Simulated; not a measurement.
**Structures of KGa₃: which is lowest?**

Plane-wave DFT with scalar-relativistic PAW potentials, cutoff 420 eV, Γ-centred meshes chosen by cell and gap, Gaussian smearing with energies taken to zero width. Every cell was relaxed (cell and atoms) in a run of its own, within the symmetry of its start. Functional: PBE.

Relaxed structures (starts from databases or built by putting these elements on another compound's sites):
A. I-4m2, 12 atoms in the computed cell, a = 6.351 Å, c = 14.947 Å; sites (symmetry × multiplicity) K -4m2 × 2 + 2mm. × 4, Ga -4m2 × 2 + .m. × 8 + .m. × 8; start: database
B. Pm-3m, 4 atoms in the computed cell, a = 4.605 Å; sites (symmetry × multiplicity) K m-3m × 1, Ga 4/mm.m × 3; start: built
C. Fm-3m, 4 atoms in the computed cell, a = 7.209 Å; sites (symmetry × multiplicity) K m-3m × 4, Ga -43m × 8 + m-3m × 4; start: built

Task: Rank them by energy. Could pressure change the order?

Result:
```tsv
structure	group	E − E(lowest) (meV/atom)	V (Å³/atom)	gap on mesh (eV)
A	I-4m2	0.0	25.12	0.24
C	Fm-3m	299	23.42	0.00
B	Pm-3m	367	24.42	0.00
```

A is lowest, 299 meV/atom under C. C is denser by 1.70 Å³/atom, so pressure favours it: ΔE/ΔV, with ΔE in eV and 1 eV/Å³ = 160.2 GPa, gives about 28 GPa for equal enthalpy if both cells were rigid; at such pressures compression changes ΔV much, so this is a scale only. Other structures may lie lower than all of these, and vibrations aren't counted.

Run times: 3 timed runs behind this (PBE cell relaxation; inputs of 4 to 12 atoms) needed 39 s to 7.8 min of wall time each, on 1 to 4 threads of various Arm Neoverse and Intel Xeon processors. Launch command of the longest: `dft run input.yaml --threads 1 --pin off --max-ram 2560MiB --backend cpu --events-out ev --progress --plain --runs-dir out`. The hosts were shared with other jobs. The program was a development build.
